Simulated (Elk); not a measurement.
An Elk run on PrS with settings drawn from a wide range, so not all are converged; totals and levels move with the basis, and no second program has checked them. Level of theory: Elk 11.2.3 with local patches, DFT, Wu-Cohen GGA, all-electron APW+lo, Dirac cores, scalar-relativistic bands. Elk's input is in atomic units.

Command: `OMP_NUM_THREADS=1 elk`

```
tasks
  0
  110
  115
  15

xctype
  26

rgkmax
  6.5

gmaxvr
  14

lmaxapw
  8

lmaxo
  7

lmaxi
  3

nrmtscf
  1

nempty
  8

epspot
  1e-07

epsengy
  0.0001

maxscl
  100

swidth
  0.002

stype
  3

lradstp
  4

mixtype
  3

hmaxvr
  6

reducebf
  0.5

spinpol
  .true.

tforce
  .true.

lorbcnd
  .true.

sppath
  './'

avec
  0.00000000000 5.45296471537 5.45296471537
  5.45296471537 0.00000000000 5.45296471537
  5.45296471537 5.45296471537 0.00000000000

atoms
  2
  'Pr.in'
  1
  0.000000000000 0.000000000000 0.000000000000   0.000 0.000 -0.500
  'S.in'
  1
  0.500000000000 0.500000000000 0.500000000000   0.000 0.000 0.000

ngridk
  10 10 10
```

Muffin-tin radii in the species files: S 2.20, Pr 2.80 bohr.

The cell comes from COD entry 1538167, which wasn't checked; take it as a given geometry. The listed cell was then made from it by scaling, straining or moving an atom.

Task: What does the run give?

Result: It refused before any iteration.
```
Error(init0): requested spin-polarised run with spin-unpolarised
 exchange-correlation functional
```

Timing: the Elk run behind this (2 atoms in its input) lasted 0.02 s of wall time on one thread (processor not recorded).
